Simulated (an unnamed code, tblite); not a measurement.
CsNbN$_{2}$: GFN2-xTB, run from Python

These are simulated results from tblite 0.8.0, not measurements. The cell began as a database structure and was relaxed with r2SCAN in plane waves (unnamed code). It may be hypothetical. All runs are without spin polarisation.

It is cubic, Fd-3m (No. 227); conventional cell a = 8.894 Å, 21.99 Å³ an atom. Cs is surrounded by 12 N at 3.69 Å and 4 Cs at 3.85 Å and 4 Nb at 3.85 Å; Nb is surrounded by 4 N at 1.93 Å and 4 Cs at 3.85 Å; N is surrounded by 2 Nb at 1.93 Å and 6 Cs at 3.69 Å.

tblite solves periodic systems at the zone centre alone, so the script builds a cluster of 1×1×1 conventional cells (32 atoms), which folds in a coarse mesh of k points.

run.py reads:

```python
import json
from ase import Atoms
from ase.build import make_supercell
from ase.units import Bohr, GPa, Hartree
from tblite.interface import Calculator

atoms = Atoms(['Cs', 'Cs', 'Nb', 'Nb', 'N', 'N', 'N', 'N'],
              cell=[[0.0, 4.44713211, 4.44713211], [4.44713211, 0.0, 4.44713211], [4.44713211, 4.44713211, 0.0]],
              scaled_positions=[[0.25, 0.25, 0.25], [0.0, 0.0, 0.0], [0.75, 0.75, 0.75], [0.5, 0.5, 0.5], [0.625, 0.625, 0.625], [0.125, 0.625, 0.625], [0.625, 0.125, 0.625], [0.625, 0.625, 0.125]],
              pbc=True)
cluster = make_supercell(atoms, [[-1, 1, 1], [1, -1, 1], [1, 1, -1]])
calc = Calculator('GFN2-xTB', cluster.numbers, cluster.positions / Bohr, lattice=cluster.cell[:] / Bohr, periodic=cluster.pbc)
calc.set('temperature', 0.02 / Hartree)
calc.set('max-iter', 150)
res = calc.singlepoint()
levels = res.get('orbital-energies') * Hartree
nv = round(res.get('orbital-occupations').sum() / 2)
cells = len(cluster) // len(atoms)
out = {'energy_per_cell': res.get('energy') * Hartree / cells, 'homo': levels[nv - 1], 'lumo': levels[nv],
       'stress': (-res.get('virial') * Hartree / cluster.get_volume() / GPa).tolist(), 'charges': res.get('charges')[:len(atoms)].tolist(), 'electrons': 2 * nv / cells}
json.dump(out, open('results.json', 'w'))
for key, value in out.items():
    print(key, value)
```

Command: `python run.py`.

The log:

```
------------------------------------------------------------
  cycle        total energy    energy error   density error
------------------------------------------------------------
      1     -54.25847271454  -5.4711198E+01   6.1813475E-01
      2     -28.94904641158   2.5309426E+01   5.8619682E-01
      3      92.64731126445   1.2159636E+02   1.0376723E+00
      4     -54.39183064672  -1.4703914E+02   3.2490203E-01
      5     -58.23908365604  -3.8472530E+00   2.0164016E-01
      6     -57.96697928511   2.7210437E-01   2.0516112E-01
      7     -63.33064621524  -5.3636669E+00   5.3712578E-02
      8     -63.61331105928  -2.8266484E-01   4.3005074E-02
      9     -63.63648658781  -2.3175529E-02   2.9948060E-02
     10     -63.63945638023  -2.9697924E-03   1.7218425E-02
     11     -63.64934298995  -9.8866097E-03   1.6137639E-02
     12     -63.66236981985  -1.3026830E-02   1.3047702E-02
     13     -63.67839782330  -1.6028003E-02   7.0818007E-03
     14     -63.68121619106  -2.8183678E-03   5.6516525E-03
     15     -63.68338254181  -2.1663507E-03   4.2578174E-03
     16     -63.68337483536   7.7064502E-06   4.2688195E-03
     17     -63.68203995661   1.3348787E-03   5.2507132E-03
     18     -63.68454540010  -2.5054435E-03   3.2849620E-03
     19     -63.68552643422  -9.8103412E-04   2.0972901E-03
     20     -63.68593830551  -4.1187129E-04   1.3902606E-03
     21     -63.68610534369  -1.6703817E-04   8.8163544E-04
     22     -63.68612569255  -2.0348859E-05   7.8734877E-04
     23     -63.68617672316  -5.1030609E-05   5.0649390E-04
     24     -63.68620227960  -2.5556446E-05   1.7400891E-04
     25     -63.68620328056  -1.0009595E-06   9.3813116E-05
     26     -63.68620330406  -2.3495232E-08   9.0024980E-05
     27     -63.68620329202   1.2036352E-08   9.2366801E-05
     28     -63.68620366472  -3.7269611E-07   4.3708619E-05
     29     -63.68620380599  -1.4127521E-07   1.6757193E-05
------------------------------------------------------------

energy_per_cell -433.2474690478525
homo -8.943411116804437
lumo -7.9193646982065955
stress [[-15.49984132826664, 8.146446952401606e-06, 8.146241665058483e-06], [8.146446954291021e-06, -15.49984132824844, 8.14642419988693e-06], [8.146241663962102e-06, 8.14642420053186e-06, -15.499841328268623]]
charges [0.7506932964341628, 0.7507109681769347, 0.5211726027858419, 0.5211968439066867, -0.6359515602113504, -0.6359589413204645, -0.6359589326112183, -0.6359589371523877]
electrons 32.0
```

The cycle table is in hartree for the whole cluster, and the lines after it are in eV (the energy for one cell). The printed stress is in GPa and positive in compression, and the pressure is its mean diagonal.

GFN2-xTB gives a gap of 1.02 eV. On the same cell, plane-wave PBE (unnamed code, 6×6×6 k points and the special points) gives a gap of 1.70 eV and r2SCAN a gap of 2.01 eV; on shared hosts these took about 10 and 22 core-seconds on the 8-atom cell. Spin-orbit coupling, left out in all these runs, can cut or reorder the gap by tenths of an eV, up to about 1 eV with Pb or Bi. xTB was fitted to molecules, so gaps, charges and pressures of solids can be far off, and the gap also depends on the size of the cluster.

The same script was run on cells scaled at fixed shape and fractional coordinates:

```tsv
volume (Å³/atom)	energy (meV/atom)	pressure (GPa, positive in compression)	gap (eV)
19.35	-419.4	-42.60	1.24
20.67	-156.8	-23.74	1.32
21.99	0.0	-15.50	1.02
23.31	109.7	-11.70	0.76
24.63	197.6	-9.82	0.52
```

The minimum lies beyond the smallest of these volumes.

xTB was fitted mostly to molecules, and a small cluster samples few k points, so gaps, pressures and kinks along a curve can be far from a solid's.

Spin-orbit coupling is left out.
